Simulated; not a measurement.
## GaN: moving Ga off its site

GaN, F-43m, a = 4.507 Å (as given, not relaxed at this level: -1.2 GPa). This isn't the usual stable structure of the compound. The program: r2SCAN, PAW, 500 eV, Γ-centred 6×6×6 mesh on 8 atoms, Gaussian smearing 0.05 eV; no spin polarisation.

```xyz
8
Lattice="4.5070 0.0000 0.0000 0.0000 -4.5070 0.0000 0.0000 0.0000 -4.5070" Properties=species:S:1:pos:R:3 pbc="T T T"
Ga    0.0000   -2.2535   -2.2535
Ga    2.2535    0.0000   -2.2535
Ga    2.2535   -2.2535    0.0000
Ga    0.0000    0.0000    0.0000
N     3.3803   -3.3803   -3.3803
N     1.1268   -1.1268   -3.3803
N     1.1268   -3.3803   -1.1268
N     3.3803   -1.1268   -1.1268
```

Atom 1 (Ga) moves by x along the unit vector (0.000, 0.000, 1.000), with its periodic images; all else is held. y is the free energy of the cell over the start, F the force along the path summed over the moved atoms. Symmetry makes y even in x.

```tsv
x (Å)	y (meV)	F (eV/Å)
-0.600	?	?
-0.360	1118.2	5.88
-0.120	130.2	2.16
0.000	0.0	0.00
0.180	290.9	-3.19
0.240	511.9	-4.17
0.300	789.4	-5.07
0.420	1492.3	-6.58
0.480	1904.7	-7.15
0.540	2347.5	-7.59
```

Problem. Fit y = c2 x² + c4 x⁴ to the energies of the other rows, give the force constant, and predict energy and force of the missing row.

Solution. Least squares on the rows shown. y = 9090.2 x² − 3568.1 x⁴. The force constant is 2 c2 = 18.2 eV/Å² (for all images moving together, not for a lone atom). The force −dy/dx at the missing row is 7.83 eV/Å (computed 7.88). At x = -0.600 the fit asked for gives 2810.0 meV. The run gave 2812.2 meV, so the fit is 2.2 meV too low, a small miss on the scale of the series.

Timing: 10 of the runs behind this (r2SCAN single point; inputs of 8 atoms) needed 14 to 19 s of wall time each (median 14 s), on 1 to 2 threads of Intel Xeon Platinum 8488C (Sapphire Rapids). Launch command of the longest: `dft run input.yaml --threads 2 --pin off --max-ram 5120MiB --backend cpu --events-out ev --progress --plain --runs-dir out`. The hosts were shared, and the program was a development build.
